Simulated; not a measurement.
# HfRu (P1): relaxation of the atoms with LDA

Aim: the relaxation of the atoms of HfRu with LDA.

Program: an electronic-structure code. These are calculated values, not measurements. Logs are shortened: lines on timing, memory, paths and dates and some standing lists are left out, and cuts for length are marked.

### 1 The cell of the first run

The typed cell holds 2 atoms: a = 3.233 Å, b = 3.233 Å, c = 3.233 Å, α = 90.00°, β = 90.00°, γ = 90.00°.

### 2 Relaxation of the atoms, LDA (atoms moved at random, drawn with an rms of 0.05 Å)

input.yaml

```yaml
crystal:
  lattice:
    - [3.233, 0.0, 0.0]
    - [0.0, 3.233, 0.0]
    - [0.0, 0.0, 3.233]
  atoms:
    - { symbol: Hf, position: [-0.005279, -0.01073, 0.013703] }
    - { symbol: Ru, position: [0.491722, 0.502625, 0.499547] }
kpoints:
  mp_grid: { grid: [8, 8, 8] }
scf:
  occupations: { method: methfessel_paxton, width: 0.2 }
hamiltonian:
  xc: lda
  pseudopotentials: { kind: all_electron, lapw: { basis_error: 0.001 } }
output:
  forces: true
  stress: true
relax:
  f_tol: 0.005
  max_steps: 60
```

Potentials or basis: all-electron LAPW, scalar-relativistic.

Launch:

```
$ dft run input.yaml --threads 1 --pin off --max-ram 3072MiB --backend cpu --events-out ev --progress --plain --runs-dir out
```

The log of the run:

```text
Warning: RAYON_NUM_THREADS=1 ignored (pool sized by the plan → 1); use --threads N
The last accepted step is kept in <dir> (removed where the run ends without a failure and the disk answers)
LAPW: plane waves up to 8.855 Å⁻¹, error target 1.0e-3 eV per atom; small_component_spin mean_spin; Ru in spheres of 1.287 Å, 32 of its electrons in bands, Dirac shells []; Hf in spheres of 1.374 Å, 42 of its electrons in bands, Dirac shells [] (how accurate: hamiltonian.pseudopotentials.lapw.basis_error, Limitations)
Engine: dft, aarch64-unknown-linux-gnu
Pseudopotentials: kind: all_electron
Pseudopotential: Hf, LAPW, valence charge 42, lapw/all_electron/scalar/gaussian/Hf, Koelling and Harmon's equation, gaussian nucleus
Pseudopotential: Ru, LAPW, valence charge 32, lapw/all_electron/scalar/gaussian/Ru, Koelling and Harmon's equation, gaussian nucleus
Functional definition: SPW92
  exchange = slater_x
  correlation = pw_c
Crystal: 2 atoms, lattice volume = 33.792 Å³
Basis set: ecut = 298.72218105513946 eV, 389 PW (Γ), exchange–correlation at level 2
Bands: 45, of which v1, the nominal top of the filled ones, is band 37 counted from 1 (36 counted from 0)
Symmetry: 1 space group operations
Space group: P1 (ITA 1), of the structure as read, at distance tolerance 3.2e-5 Å
k-points: 260 of 512 (time reversal used)
Non-local potential: Hf, projectors of the file, none
Non-local potential: Ru, projectors of the file, none
Initial density: superposition of atomic densities (chi_scale 0.1, normalization cell, long waves kept (reshape's long-wave potential 0.00 eV rms))
Initial wavefunctions: plane waves of lowest kinetic energy (no species holds an atomic orbital)
Functional: x = slater, c = lda
iter 1 solved again at ethr=1.29e-3 eV; its pass at ethr=1.00e-1 eV (dr2=9.55e-1 eV) is discarded
SCF iter   1: F=—  HF=-533183.161103 eV  |F-HF|=—  |Δ(HF+E_count)|=         —  Δρ=5.47e-2  dr2=9.56e-1  ethr=1.29e-3  ⟨swp⟩=2.0  Hψ=69729  notcnv=0
preconditioner: auto → Resta (q_TF=auto, 3.109 Å⁻¹)  ε∞=5.4  [insulator: Δε(μ)=0.139 eV  Ē_g=17.220 eV  σ=0.200 eV  W_gap=0.52  n_scr=18 (ndim 8)  ℏωp=36.1 eV  f_vac=0.000  D(μ)=0.39/eV (n_scr^D=0)  ε∞_Penn≈5.4]
SCF iter   2: F=—  HF=-533183.418745 eV  |F-HF|=—  |Δ(HF+E_count)|=   2.58e-1  S|Δr|=    0.00e0  Δρ=6.99e-2  dr2=3.33e0  ethr=1.29e-3  ⟨swp⟩=2.0  Hψ=35487  notcnv=0
preconditioner: auto → Kerker (q_TF=auto, 3.109 Å⁻¹)  [metal: Δε(μ)=0.103 eV  Ē_g=17.431 eV  σ=0.200 eV  W_gap=0.39  n_scr=18 (ndim 8)  ℏωp=36.1 eV  f_vac=0.000  D(μ)=1.14/eV (n_scr^D=6)]
SCF iter   3: F=—  HF=-533182.409177 eV  |F-HF|=—  |Δ(HF+E_count)|=    1.01e0  S|Δr|=    0.00e0  Δρ=2.42e-2  dr2=3.53e-1  ethr=1.29e-3  ⟨swp⟩=2.0  Hψ=30345  notcnv=0
SCF iter   4: F=—  HF=-533182.337408 eV  |F-HF|=—  |Δ(HF+E_count)|=   7.18e-2  S|Δr|=    0.00e0  Δρ=9.48e-3  dr2=6.04e-2  ethr=4.78e-4  ⟨swp⟩=2.0  Hψ=32443  notcnv=0
SCF iter   5: F=—  HF=-533182.308989 eV  |F-HF|=—  |Δ(HF+E_count)|=         —  Δρ=5.06e-3  dr2=9.59e-3  ethr=8.16e-5  ⟨swp⟩=2.0  Hψ=34431  notcnv=0
the basis was enlarged: its passes take 264.8 KiB over the memory plan, 1 of 1 planned eigensolver slots
SCF iter   6: F=—  HF=-533182.313187 eV  |F-HF|=—  |Δ(HF+E_count)|=   4.20e-3  S|Δr|=    0.00e0  Δρ=4.06e-3  dr2=5.44e-3  ethr=1.30e-5  ⟨swp⟩=2.0  Hψ=34453  notcnv=0
SCF iter   7: F=—  HF=-533182.309379 eV  |F-HF|=—  |Δ(HF+E_count)|=   3.81e-3  S|Δr|=    0.00e0  Δρ=2.15e-3  dr2=3.28e-3  ethr=7.34e-6  ⟨swp⟩=2.0  Hψ=34264  notcnv=0
iter 8 solved again at ethr=1.02e-7 eV; its pass at ethr=4.43e-6 eV (dr2=7.55e-5 eV) is discarded
SCF iter   8: F=—  HF=-533182.308562 eV  |F-HF|=—  |Δ(HF+E_count)|=   8.17e-4  S|Δr|=    0.00e0  Δρ=4.07e-4  dr2=7.55e-5  ethr=1.02e-7  ⟨swp⟩=2.0  Hψ=58050  notcnv=0
SCF iter   9: F=—  HF=-533182.308551 eV  |F-HF|=—  |Δ(HF+E_count)|=   1.09e-5  S|Δr|=    0.00e0  Δρ=1.68e-4  dr2=9.63e-6  ethr=1.02e-7  ⟨swp⟩=2.0  Hψ=34440  notcnv=0
SCF iter  10: F=—  HF=-533182.308551 eV  |F-HF|=—  |Δ(HF+E_count)|=   3.41e-7  S|Δr|=    0.00e0  Δρ=9.21e-5  dr2=6.00e-6  ethr=1.30e-8  ⟨swp⟩=2.0  Hψ=34440  notcnv=0
SCF iter  11: F=-533182.308550 eV  HF=-533182.308550 eV  |F-HF|=5.29e-7  |Δ(HF+E_count)|=   1.02e-6  S|Δr|=    0.00e0  Δρ=2.42e-5  dr2=3.73e-7  ethr=8.10e-9  ⟨swp⟩=2.0  Hψ=34442  notcnv=0
SCF 1 converged in 11 iterations: F = -533182.308550 eV  dr2 = 3.73e-7
relax step   1: F+E_penalty+E_count = -533182.30854989 eV  Δ(F+E_penalty+E_count) = +0.000e0 eV  max|allowed force component| = 2.626e-1 eV/Å  Δτ_max = 0.0000 Å  (11 SCF iters, dr2 threshold 6.25e-7 eV, accepted)
Initial density: handed on by an earlier stage of this run
Initial wavefunctions: those handed on with the density
iter 1 solved again at ethr=5.60e-5 eV; its pass at ethr=1.00e-1 eV (dr2=4.15e-2 eV) is discarded
SCF iter   1: F=—  HF=-533182.333187 eV  |F-HF|=—  |Δ(HF+E_count)|=         —  Δρ=7.50e-3  dr2=4.25e-2  ethr=5.60e-5  ⟨swp⟩=3.0  Hψ=56503  notcnv=0
preconditioner: auto → Kerker (q_TF=auto, 3.109 Å⁻¹)  [metal: Δε(μ)=0.147 eV  Ē_g=17.665 eV  σ=0.200 eV  W_gap=0.48  n_scr=18 (ndim 8)  ℏωp=36.1 eV  f_vac=0.000  D(μ)=0.82/eV (n_scr^D=6)]
SCF iter   2: F=—  HF=-533182.325265 eV  |F-HF|=—  |Δ(HF+E_count)|=   7.92e-3  S|Δr|=    0.00e0  Δρ=5.08e-3  dr2=1.99e-2  ethr=5.60e-5  ⟨swp⟩=2.0  Hψ=34421  notcnv=0
iter 3 solved again at ethr=1.97e-6 eV; its pass at ethr=2.68e-5 eV (dr2=1.46e-3 eV) is discarded
SCF iter   3: F=—  HF=-533182.319124 eV  |F-HF|=—  |Δ(HF+E_count)|=   6.14e-3  S|Δr|=    0.00e0  Δρ=1.43e-3  dr2=1.46e-3  ethr=1.97e-6  ⟨swp⟩=2.0  Hψ=57520  notcnv=0
SCF iter   4: F=—  HF=-533182.320534 eV  |F-HF|=—  |Δ(HF+E_count)|=   1.41e-3  S|Δr|=    0.00e0  Δρ=3.08e-3  dr2=5.79e-3  ethr=1.97e-6  ⟨swp⟩=2.0  Hψ=34437  notcnv=0
SCF iter   5: F=—  HF=-533182.318665 eV  |F-HF|=—  |Δ(HF+E_count)|=   1.87e-3  S|Δr|=    0.00e0  Δρ=1.27e-4  dr2=4.44e-6  ethr=1.97e-6  ⟨swp⟩=2.0  Hψ=33329  notcnv=0
SCF iter   6: F=—  HF=-533182.318665 eV  |F-HF|=—  |Δ(HF+E_count)|=   5.20e-7  S|Δr|=    0.00e0  Δρ=8.55e-5  dr2=2.91e-6  ethr=6.00e-9  ⟨swp⟩=2.1  Hψ=34468  notcnv=0
SCF iter   7: F=-533182.318661 eV  HF=-533182.318664 eV  |F-HF|=3.66e-6  |Δ(HF+E_count)|=   9.76e-7  S|Δr|=    0.00e0  Δρ=4.83e-5  dr2=9.55e-7  ethr=3.94e-9  ⟨swp⟩=2.0  Hψ=34439  notcnv=0
SCF 2 converged in 7 iterations: F = -533182.318661 eV  dr2 = 9.55e-7
relax step   2: F+E_penalty+E_count = -533182.31866070 eV  Δ(F+E_penalty+E_count) = -1.011e-2 eV  max|allowed force component| = 9.420e-2 eV/Å  Δτ_max = 0.0433 Å  (7 SCF iters, dr2 threshold 4.31e-6 eV, accepted)
SCF iter   1: F=—  HF=-533182.321180 eV  |F-HF|=—  |Δ(HF+E_count)|=         —  Δρ=2.00e-3  dr2=2.99e-3  ethr=4.08e-5  ⟨swp⟩=3.0  Hψ=38536  notcnv=0
preconditioner: auto → Kerker (q_TF=auto, 3.109 Å⁻¹)  [metal: Δε(μ)=0.147 eV  Ē_g=17.666 eV  σ=0.200 eV  W_gap=0.48  n_scr=18 (ndim 8)  ℏωp=36.1 eV  f_vac=0.000  D(μ)=0.82/eV (n_scr^D=6)]
SCF iter   2: F=—  HF=-533182.320624 eV  |F-HF|=—  |Δ(HF+E_count)|=   5.56e-4  S|Δr|=    0.00e0  Δρ=1.35e-3  dr2=1.40e-3  ethr=4.05e-6  ⟨swp⟩=2.0  Hψ=34439  notcnv=0
SCF iter   3: F=—  HF=-533182.320216 eV  |F-HF|=—  |Δ(HF+E_count)|=   4.08e-4  S|Δr|=    0.00e0  Δρ=4.52e-4  dr2=1.41e-4  ethr=1.89e-6  ⟨swp⟩=2.0  Hψ=34440  notcnv=0
SCF iter   4: F=—  HF=-533182.320267 eV  |F-HF|=—  |Δ(HF+E_count)|=   5.08e-5  S|Δr|=    0.00e0  Δρ=6.98e-4  dr2=3.05e-4  ethr=1.91e-7  ⟨swp⟩=2.0  Hψ=34439  notcnv=0
iter 5 solved again at ethr=1.05e-8 eV; its pass at ethr=1.91e-7 eV (dr2=7.77e-6 eV) is discarded
SCF iter   5: F=—  HF=-533182.320174 eV  |F-HF|=—  |Δ(HF+E_count)|=   9.31e-5  S|Δr|=    0.00e0  Δρ=1.23e-4  dr2=7.78e-6  ethr=1.05e-8  ⟨swp⟩=2.0  Hψ=58063  notcnv=0
SCF iter   6: F=-533182.320158 eV  HF=-533182.320158 eV  |F-HF|=1.18e-7  |Δ(HF+E_count)|=   1.62e-5  S|Δr|=    0.00e0  Δρ=4.13e-5  dr2=5.36e-7  ethr=1.05e-8  ⟨swp⟩=2.0  Hψ=34439  notcnv=0
SCF 3 converged in 6 iterations: F = -533182.320158 eV  dr2 = 5.36e-7
relax step   3: F+E_penalty+E_count = -533182.32015787 eV  Δ(F+E_penalty+E_count) = -1.497e-3 eV  max|allowed force component| = 6.423e-4 eV/Å  Δτ_max = 0.0115 Å  (6 SCF iters, dr2 threshold 5.55e-7 eV, accepted)
iter 1 solved again at ethr=6.02e-10 eV; its pass at ethr=1.00e-1 eV (dr2=4.45e-7 eV) is discarded
SCF iter   1: F=—  HF=-533182.320158 eV  |F-HF|=—  |Δ(HF+E_count)|=         —  Δρ=3.85e-5  dr2=4.45e-7  ethr=6.02e-10  ⟨swp⟩=2.0  Hψ=48479  notcnv=0
SCF iter   2: F=—  HF=-533182.320158 eV  |F-HF|=—  |Δ(HF+E_count)|=   2.63e-8  S|Δr|=    0.00e0  Δρ=2.72e-5  dr2=2.35e-7  ethr=6.02e-10  ⟨swp⟩=2.0  Hψ=34439  notcnv=0
SCF iter   3: F=—  HF=-533182.320158 eV  |F-HF|=—  |Δ(HF+E_count)|=   6.10e-8  S|Δr|=    0.00e0  Δρ=2.01e-5  dr2=2.14e-7  ethr=3.17e-10  ⟨swp⟩=2.0  Hψ=34439  notcnv=0  recentre
iter 4 solved again at ethr=2.78e-11 eV; its pass at ethr=2.89e-10 eV (dr2=2.05e-8 eV) is discarded
SCF iter   4: F=—  HF=-533182.320158 eV  |F-HF|=—  |Δ(HF+E_count)|=   8.59e-8  S|Δr|=    0.00e0  Δρ=6.44e-6  dr2=2.05e-8  ethr=2.78e-11  ⟨swp⟩=2.0  Hψ=58218  notcnv=0
SCF iter   5: F=-533182.320158 eV  HF=-533182.320158 eV  |F-HF|=7.92e-9  |Δ(HF+E_count)|=   4.66e-9  S|Δr|=    0.00e0  Δρ=3.09e-6  dr2=4.37e-9  ethr=2.78e-11  ⟨swp⟩=2.0  Hψ=34439  notcnv=0
SCF 4 converged in 5 iterations: F = -533182.320158 eV  dr2 = 4.37e-9
relax step   4: F+E_penalty+E_count = -533182.32015792 eV  Δ(F+E_penalty+E_count) = -5.495e-8 eV  max|allowed force component| = 7.025e-4 eV/Å  Δτ_max = 0.0000 Å  (5 SCF iters, accepted)
SCF converged after 5 iterations
Stability not checked: this state was not tested for a lower state beside it, because cold or Methfessel-Paxton smearing, or corrected tetrahedra, fill the levels in a way that the test cannot read (fill_not_monotonic; see scf.lower_state_search)
Free energy (F): -533182.320158 eV
Harris-Foulkes:  -533182.320158 eV  (|F-HF|=7.92e-9)
Internal energy: -533182.319319 eV  (E = F + TS)
E sigma→0 (E₀):  -533182.319948 eV
Entropy (-TS):   -0.000839 eV (-0.420 meV/atom)
Fermi energy:    23.621618 eV
Step filling:    the computed levels leave a gap of 0.0203 eV = 0.1 smearing widths at the electron count; against every level under it full and every level over it empty, smearing changes F+E_penalty+E_count by -1.577 meV and its σ→0 estimate by -1.367 meV
--- Per-component energies (eV) ---
  E_band       = -8764.279260
  E_kinetic    = 584133.957367
  E_xc         = -11689.318869
  E_electrostatic = -1105626.957816  (all electrons and nuclei)
  E_smearing   = -0.000839  (= −TS)
  E_closure    = 0.000000  (closes the sum)
  E_atoms      = -533161.980300  (free atoms, spherical and without spin; not in F)
  Σ components = -533182.320158   (vs F -533182.320158, Δ=0.00e0)
  Basis errors (estimates in eV, not in F): energy 3.0e-4 per atom: plane waves 2.5e-4 (1.4e-4 summed), levels above the bands 0.0e0, relativity 1.1e-8, radial functions 4.0e-5, core shells 1.2e-7; eigenvalues (radial functions only) 1.3e-6; not estimated: angular momenta, meshes, grids; target (lapw.basis_error) 1.0e-3; muffin-tin radii Ru 1.287 Å, Hf 1.374 Å
--- Forces (eV/Å), atoms counted from 1 ---
  atom   1  Hf    -0.00028255     0.00070813    -0.00067943
  atom   2  Ru     0.00028016    -0.00069692     0.00066745
  max |Σ_I F_I| component: 1.20e-5 eV/Å
--- Stress (GPa, compression-positive) ---
       -9.705095      -0.000001       0.000001
       -0.000001      -9.705091      -0.000001
        0.000001      -0.000001      -9.705089
  P = ⅓ Tr σ = -9.7051 GPa (-97.051 kbar)
--- Relaxed structure (4 steps of the walk, 4 accepted, 0 SCFs on fresh bases) ---
  F+E_penalty+E_count = -533182.32015792 eV   max|allowed force component| = 7.025e-4 eV/Å
  atoms:
    - { symbol: Hf, position: [-0.006770741430858462, -0.0040721997271026735, 0.006643956343585505] }
    - { symbol: Ru, position: [0.4932137414308584, 0.4959671997271026, 0.5066060436564145] }
```

Run time: 8.4 min. Hardware: 1 thread of Arm Neoverse V2, shared host; peak memory 0.97 GiB.

Results:

```
Free energy               : -533182.3202 eV
Energy gained by relaxing : 5.8 meV/atom
Ionic steps               : 4
Pressure after relaxing   : -9.7 GPa
```

The path:
```tsv
step	energy change (eV)	largest force (eV/Å)
1	0.0000	0.3653
2	-0.0101	0.1305
3	-0.0116	0.0010
4	-0.0116	0.0010
```

Final structure:
```
Hf Ru
1.0
     3.23300    0.00000    0.00000
     0.00000    3.23300    0.00000
     0.00000    0.00000    3.23300
Hf Ru
1 1
Direct
  0.99323 0.99593 0.00664
  0.49321 0.49597 0.50661
```

Spin-orbit coupling is left out, which matters for the levels of Hf.
